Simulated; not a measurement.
# ZrSiO4 (Zircon) (I4_1/amd): atomic charges with PBEsol+U

Aim: the atomic charges of ZrSiO4 (Zircon) with PBEsol+U.

Program: an electronic-structure code. These are calculated values, not measurements. Logs are shortened: lines on timing, memory, paths and dates and some standing lists are left out, and cuts for length are marked.

**1. The structure**

Symmetry: I4_1/amd, No. 141, tetragonal system. Conventional cell: a = 6.607 Å, b = 6.607 Å, c = 5.982 Å, α = 90.00°, β = 90.00°, γ = 90.00°. Around Zr (site symmetry -4m2) lie 8 O at 2.13 to 2.27 Å. Around Si (site symmetry -4m2) lie 4 O at 1.62 Å. O (site symmetry m) has 1 Si at 1.62 Å as nearest neighbours.

**2. Atomic charges, PBEsol+U**

The input, input.yaml:

```yaml
crystal:
  lattice: { a: 6.607, b: 6.607, c: 5.982, alpha: 90.0, beta: 90.0, gamma: 90.0 }
  space_group: 141
  setting: { origin_choice: 1 }
  reduce_to_primitive: true
  atoms:
    - { symbol: Zr, wyckoff: "4a", position: [0.0, 0.0, 0.0] }
    - { symbol: Si, wyckoff: "4b", position: [0.0, 0.0, 0.5] }
    - { symbol: O, wyckoff: "16h", position: [0.3161, 0.5, 0.1797] }
hamiltonian:
  xc: pbesol
  pseudopotentials: { kind: paw, partial_waves: polarizable }
  hubbard: { sites: [{ species: Zr, l: d, u_eff: 3.0 }], double_counting: amf }
kpoints:
  mp_grid: { grid: [6, 6, 6] }
scf:
  occupations: { method: fermi_dirac, width: 0.025 }
output:
  forces: true
  stress: true
  eigenvalues: true
  bader: true
  populations: intrinsic
  write_density: true
  write_potential: true
  elf: true
  volumetric_format: npy
```

Potentials or basis: built-in PAW polarizable.

The run is started by

```console
dft run input.yaml --threads 4 --pin off --max-ram 10240MiB --backend cpu --events-out ev --progress --plain --runs-dir out
```

Log:

```text
Warning: RAYON_NUM_THREADS=4 ignored (pool sized by the plan → 4); use --threads N
crystal.space_group: 141 is read as I41/amd (origin choice 1): the typed cell holds Zr4Si4O16 (Zr 4a, Si 4b, O 16h). Least distances (Å): Zr–Zr 3.626, Zr–Si 2.991, Zr–O 2.130, Si–Si 3.626, Si–O 1.622, O–O 2.430
crystal.space_group generates its sites in this order, which a site index counts, at these fractional coordinates of the primitive cell where crystal.reduce_to_primitive is true, and else of the cell that is read (crystal.supercell repeats the list replica by replica, and crystal.defects acts on that): 0: Zr [0.000000, 1.000000, 0.000000]; 1: Zr [0.750000, 0.250000, 0.500000]; 2: Si [0.500000, 0.500000, 0.000000]; 3: Si [0.250000, 0.750000, 0.500000]; 4: O [0.679700, 0.495800, -0.183900]; 5: O [0.136400, 0.320300, -0.183900]; 6: O [0.504200, 0.320300, 0.183900]; 7: O [0.245800, 0.929700, 0.316100]; 8: O [0.613600, 0.929700, 0.683900]; 9: O [0.679700, 0.863600, 0.183900]; 10: O [0.070300, 0.754200, 0.683900]; 11: O [0.070300, 0.386400, 0.316100];
Zr: projections on atomic orbitals take those of the free atom [Ar 3d10] 4s2 4p6 4d2 5s2, of charge +0.00 (hamiltonian.pseudopotentials.projection_atoms); the dataset's partial waves leave at most 4.4e-6 of an orbital's norm unspanned inside its sphere
Si: projections on atomic orbitals take those of the free atom [Ne] 3s2 3p2, of charge +0.00 (hamiltonian.pseudopotentials.projection_atoms); the dataset's partial waves leave at most 6.1e-8 of an orbital's norm unspanned inside its sphere
O: projections on atomic orbitals take those of the free atom [He] 2s2 2p4, of charge +0.00 (hamiltonian.pseudopotentials.projection_atoms); the dataset's partial waves leave at most 1.9e-8 of an orbital's norm unspanned inside its sphere
Engine: dft, aarch64-unknown-linux-gnu
Pseudopotentials: kind: paw
Pseudopotential: Zr, paw, valence charge 12, recommended cutoff 420 eV (normal), Zr.paw
Pseudopotential: Si, paw, valence charge 4, recommended cutoff 420 eV (normal), Si.paw
Pseudopotential: O, paw, valence charge 6, recommended cutoff 420 eV (normal), O.paw
Functional definition: PBEsol
  exchange = pbesol_x
  correlation = pbesol_c
Crystal: 12 atoms, lattice volume = 130.564 Å³
Basis set: ecut = 420 eV, 2529 PW (Γ), exchange–correlation on 80×80×80 points (8 copies of the dense FFT grid, shifted against one another)
Bands: 52, of which v1, the nominal top of the filled ones, is band 40 counted from 1 (39 counted from 0)
Symmetry: 16 space group operations
Space group: I41/amd (ITA 141), of the structure as read, at distance tolerance 5.1e-5 Å
k-points: 30 of 216
Non-local potential: Zr, projectors of the file, l = 0: 3, l = 1: 2, l = 2: 2, l = 3: 2
Non-local potential: Si, projectors of the file, l = 0: 2, l = 1: 2, l = 2: 2
Non-local potential: O, projectors of the file, l = 0: 2, l = 1: 2, l = 2: 1
PAW form: soft (Blöchl's): semilocal exchange-correlation on the pseudo side does not see the compensation charge
PAW frozen core: Zr, regenerated for the run's functional, and the local potential with it (the file was generated under x = pbe(κ = 0.804, μ = 0.2195149727645171), c = pbe(β = 0.06672455060314922))
PAW frozen core: Si, regenerated for the run's functional, and the local potential with it (the file was generated under x = pbe(κ = 0.804, μ = 0.2195149727645171), c = pbe(β = 0.06672455060314922))
PAW frozen core: O, regenerated for the run's functional, and the local potential with it (the file was generated under x = pbe(κ = 0.804, μ = 0.2195149727645171), c = pbe(β = 0.06672455060314922))
PAW one-centre angular grid: Zr, 590 points (default); XC on 64 Gauss nodes
PAW one-centre angular grid: Si, 110 points (default); XC on 64 Gauss nodes
PAW one-centre angular grid: O, 110 points (default); XC on 64 Gauss nodes
Initial density: superposition of atomic densities (chi_scale 0.1, normalization cell, long waves of neutral atoms under a Hubbard term (reshape's long-wave potential 0.02 eV rms, cloud 2.41 Å wide))
Initial wavefunctions: pseudopotential atomic-orbital guess
Functional: x = pbesol(κ = 0.804, μ = 0.12345679012345678), c = pbesol(β = 0.046)
Partial waves of O: polarizable
Partial waves of Si: polarizable
Partial waves of Zr: polarizable
SCF iter   1: F=—  HF=-14008.019644 eV  |F-HF|=—  |Δ(HF+E_count)|=         —  Δρ=7.96e-2  dr2=1.01e1  ethr=3.10e-3  ⟨swp⟩=6.0  Hψ=6410  notcnv=0  defer=1
preconditioner: auto → Resta (q_TF=auto, 2.514 Å⁻¹)  ε∞=4.1  [insulator: Δε(μ)=4.381 eV  Ē_g=16.201 eV  σ=0.025 eV  W_gap=1.00  n_scr=42 (ndim 8)  ℏωp=28.3 eV  f_vac=0.000  D(μ)=0.00/eV (n_scr^D=0)  ε∞_Penn≈4.1]
SCF iter   2: F=—  HF=-14005.622942 eV  |F-HF|=—  |Δ(HF+E_count)|=    2.40e0  Δρ=3.95e-2  dr2=1.98e0  ethr=3.10e-3  ⟨swp⟩=2.4  Hψ=2912  notcnv=0  defer=164
SCF iter   3: F=—  HF=-14005.271948 eV  |F-HF|=—  |Δ(HF+E_count)|=   3.51e-1  Δρ=1.56e-2  dr2=3.45e-1  ethr=2.47e-3  ⟨swp⟩=2.7  Hψ=2350  notcnv=0  defer=164
SCF iter   4: F=—  HF=-14005.227720 eV  |F-HF|=—  |Δ(HF+E_count)|=   4.42e-2  Δρ=4.93e-3  dr2=2.65e-2  ethr=4.32e-4  ⟨swp⟩=2.1  Hψ=2424  notcnv=0  defer=160
SCF iter   5: F=—  HF=-14005.233647 eV  |F-HF|=—  |Δ(HF+E_count)|=   5.93e-3  Δρ=8.23e-4  dr2=1.07e-3  ethr=3.31e-5  ⟨swp⟩=2.2  Hψ=2487  notcnv=0  defer=160
SCF iter   6: F=—  HF=-14005.234439 eV  |F-HF|=—  |Δ(HF+E_count)|=   7.92e-4  Δρ=1.49e-4  dr2=3.09e-5  ethr=1.34e-6  ⟨swp⟩=2.0  Hψ=2364  notcnv=0  defer=160
SCF iter   7: F=—  HF=-14005.234444 eV  |F-HF|=—  |Δ(HF+E_count)|=   5.18e-6  Δρ=2.53e-5  dr2=7.63e-7  ethr=3.86e-8  ⟨swp⟩=2.1  Hψ=2237  notcnv=0  defer=155
SCF iter   8: F=-14005.234445 eV  HF=-14005.234445 eV  |F-HF|=2.57e-8  |Δ(HF+E_count)|=   5.57e-7  Δρ=5.53e-6  dr2=4.10e-8  ethr=1.25e-10  ⟨swp⟩=16.0  Hψ=11998  notcnv=0
SCF 1 converged in 8 iterations: F = -14005.234445 eV  dr2 = 4.10e-8
SCF converged after 8 iterations
Free energy (F): -14005.234445 eV
Harris-Foulkes:  -14005.234445 eV  (|F-HF|=2.57e-8)
Internal energy: -14005.234445 eV  (E = F + TS)
E sigma→0 (E₀):  -14005.234445 eV
Fermi energy:    10.348605 eV
--- Per-component energies (eV) ---
  E_band       = -271.994720
  E_kinetic    = 2174.535296
  E_local      = -4289.103228  (includes V_loc(G=0)·N_el)
  E_nonlocal   = 589.868621
  E_hartree    = 1470.369655
  E_xc         = -1021.433934
  E_vxc        = -1233.201243  (∫ρ·V_xc dr)
  E_hubbard    = -0.027660  (on-site DFT+U / exact-exchange correction)
  E_vhub       = -0.055319  (the Hubbard potential's part of the band-sum identity)
  E_paw        = -8018.297958  (= ΣΔE_a)
  E_vpaw       = -454.796349  (= ΣTr[D̂ρ^β])
  E_aug_tail   = 0.019987  (compensation charges beyond the density's cutoff)
  E_ewald      = -4911.842090
  E_core_change = 0.676865  (= ΣΔE_core)
  E_smearing   = -0.000000  (= −TS)
  E_closure    = 0.000000  (closes the sum)
  Σ components = -14005.234445   (vs F -14005.234445, Δ=0.00e0)
DFT+U double counting: amf (around mean field; hamiltonian.hubbard.double_counting)
--- Forces (eV/Å), atoms counted from 1 ---
  atom   1  Zr     0.00000000     0.00000000     0.00000000
  atom   2  Zr     0.00000000    -0.00000000     0.00000000
  atom   3  Si     0.00000000    -0.00000000     0.00000000
  atom   4  Si     0.00000000    -0.00000000     0.00000000
  atom   5  O     -0.28903801     0.00000000     0.27272557
  atom   6  O      0.00000000    -0.28903801    -0.27272557
  atom   7  O     -0.00000000     0.28903801    -0.27272557
  atom   8  O      0.00000000    -0.28903801     0.27272557
  atom   9  O     -0.00000000     0.28903801     0.27272557
  atom  10  O      0.28903801    -0.00000000     0.27272557
  atom  11  O      0.28903801    -0.00000000    -0.27272557
  atom  12  O     -0.28903801     0.00000000    -0.27272557
  max |Σ_I F_I| component: 1.67e-16 eV/Å
--- Stress (GPa, compression-positive) ---
        0.966535       0.000000      -0.000000
        0.000000       0.966535      -0.000000
       -0.000000       0.000000       0.691221
  P = ⅓ Tr σ = 0.8748 GPa (8.748 kbar)
--- Band table (eV; the first three rows and the last of 30) ---
  k-point 0: bands = ["-39.4616", "-39.4322", "-17.7976", "-17.7976", "-17.6680", "-17.6209", "-17.5031", "-17.5031", "-10.9797", "-10.0819", "-9.1858", "-8.9779", "-8.6085", "-8.6085", "-8.4154", "-8.4154", "0.5454", "2.1490", "2.1691", "2.6788", "2.6788", "3.3605", "3.8547", "3.9020", "4.8381", "4.8981", "4.8981", "4.9961", "5.5493", "5.5493", "6.3843", "6.3843", "7.1283", "7.1283", "7.1888", "7.3194", "7.4198", "7.4338", "7.4338", "7.9828", "13.0419", "13.3717", "13.3717", "13.3747", "14.1681", "14.3895", "14.4204", "14.6520", "14.6520", "15.0361", "16.2677", "17.4471"]
  k-point 1: bands = ["-39.4597", "-39.4342", "-17.8075", "-17.7807", "-17.6584", "-17.6350", "-17.5264", "-17.4882", "-10.8774", "-10.0819", "-9.1362", "-8.9594", "-8.6669", "-8.6405", "-8.5192", "-8.4690", "0.7559", "2.2853", "2.3445", "2.6525", "2.6659", "3.6183", "3.9998", "4.0969", "4.2669", "4.4952", "5.0361", "5.3400", "5.4290", "5.4303", "6.3525", "6.4627", "7.0618", "7.0779", "7.1172", "7.1659", "7.2031", "7.2834", "7.4271", "7.8635", "12.9581", "13.1907", "13.3583", "13.3620", "14.3356", "14.4133", "14.4983", "14.6663", "14.8218", "15.4550", "16.4794", "17.5109"]
  k-point 2: bands = ["-39.4543", "-39.4395", "-17.8088", "-17.7330", "-17.7249", "-17.5869", "-17.5708", "-17.4837", "-10.6111", "-10.1233", "-8.9993", "-8.9050", "-8.7916", "-8.7366", "-8.7219", "-8.6140", "1.3088", "2.4000", "2.7687", "2.7897", "2.8184", "3.6970", "3.8652", "3.9699", "4.3524", "4.4659", "4.8216", "5.0258", "5.4535", "5.7895", "5.9737", "6.5664", "6.6823", "6.6980", "6.8951", "7.0552", "7.0835", "7.1754", "7.3519", "7.5845", "12.8545", "12.9155", "13.4275", "13.4500", "14.0845", "14.0913", "14.8629", "15.0543", "15.6341", "16.0201", "16.6755", "17.3993"]
  k-point 29: bands = ["-39.4475", "-39.4475", "-17.8201", "-17.8201", "-17.6473", "-17.6473", "-17.4850", "-17.4850", "-10.5054", "-10.5054", "-9.1279", "-9.1279", "-8.5221", "-8.5221", "-8.5126", "-8.5126", "1.1117", "1.1117", "2.9893", "2.9893", "3.1658", "3.1658", "4.3101", "4.3101", "4.8933", "4.8933", "5.0912", "5.0912", "6.0901", "6.0901", "6.1795", "6.1795", "6.4265", "6.4265", "6.6144", "6.6144", "6.8540", "6.8540", "7.2120", "7.2120", "13.5502", "13.5502", "13.8151", "13.8151", "13.8282", "13.8282", "14.6351", "14.6351", "15.4649", "15.4649", "17.3602", "17.3602"]
Occupation matrices written to <dir>
--- intrinsic populations: 12 sites ---
  site symbol       q [e]
     0     Zr     10.4918
     1     Zr     10.4918
     2     Si      2.3806
     3     Si      2.3806
     4      O      6.7819
     5      O      6.7819
     6      O      6.7819
     7      O      6.7819
     8      O      6.7819
     9      O      6.7819
    10      O      6.7819
    11      O      6.7819
  spilling = 0.000000 (of n_electrons = 80.000000)
--- Bader charges: 12 sites ---
  site symbol  charge [e]  shift [e]
     0     Zr      2.6563     0.0004
     1     Zr      2.6563     0.0004
     2     Si      3.2456     0.0116
     3     Si      3.2456     0.0116
     4      O     -1.4755     0.0030
     5      O     -1.4755     0.0030
     6      O     -1.4755     0.0030
     7      O     -1.4755     0.0030
     8      O     -1.4755     0.0030
     9      O     -1.4755     0.0030
    10      O     -1.4755     0.0030
    11      O     -1.4755     0.0030
  estimated error of the sums over rays = 4.4e-4 e
```

Run time: 28 s. Hardware: 4 threads of Arm Neoverse V1, shared host; peak memory 0.76 GiB.

What came out:

```yaml
Free_energy: -14005.2344 eV
Pressure: 0.9 GPa
Largest_force: 0.397 eV/Å
Band_gap_on_the_k_mesh: 4.79 eV, indirect (least direct gap 5.06 eV)
Bader_charges: Zr +2.66; Si +3.25; O -1.48 e
```

Forces on the atoms (eV/Å):
```
Zr   0.000  0.000  0.000
Zr   0.000  0.000  0.000
Si   0.000  0.000  0.000
Si   0.000  0.000  0.000
O   -0.289  0.000  0.273
O    0.000 -0.289 -0.273
O    0.000  0.289 -0.273
O    0.000 -0.289  0.273
O    0.000  0.289  0.273
O    0.289  0.000  0.273
O    0.289  0.000 -0.273
O   -0.289  0.000 -0.273
```

Levels at points of the mesh, in eV from the valence-band top:
| k point | band 36 | band 37 | band 38 | band 39 | band 40 | band 41 | band 42 | band 43 | band 44 | band 45 |
| --- | --- | --- | --- | --- | --- | --- | --- | --- | --- | --- |
| (0.00, 0.00, 0.00) | -0.66 | -0.56 | -0.55 | -0.55 | 0.00 | 5.06 | 5.39 | 5.39 | 5.39 | 6.19 |
| (0.00, 0.00, -0.50) | -1.01 | -0.95 | -0.95 | -0.62 | -0.62 | 4.83 | 4.83 | 5.73 | 5.73 | 5.74 |
| (0.00, -0.50, 0.00) | -1.16 | -0.98 | -0.84 | -0.26 | -0.18 | 4.99 | 5.17 | 5.79 | 5.91 | 6.09 |
| (-0.50, -0.50, -0.50) | -1.37 | -1.13 | -1.13 | -0.77 | -0.77 | 5.57 | 5.57 | 5.83 | 5.83 | 5.85 |

Eigenvalues of the final occupation matrices:
| site | spin | trace | eigenvalues |
| --- | --- | --- | --- |
| site 1 | 1 | 1.07 | 0.17 0.21 0.21 0.22 0.26 |
| site 2 | 1 | 1.07 | 0.17 0.21 0.21 0.22 0.26 |

Caveat: the pressure holds a Pulay correction of +0.7 GPa for the finite cutoff; the PAW data sets come from PBE, with cores solved anew for the run's functional, which leaves a small shift of forces and pressure. A k mesh can miss the band edges.
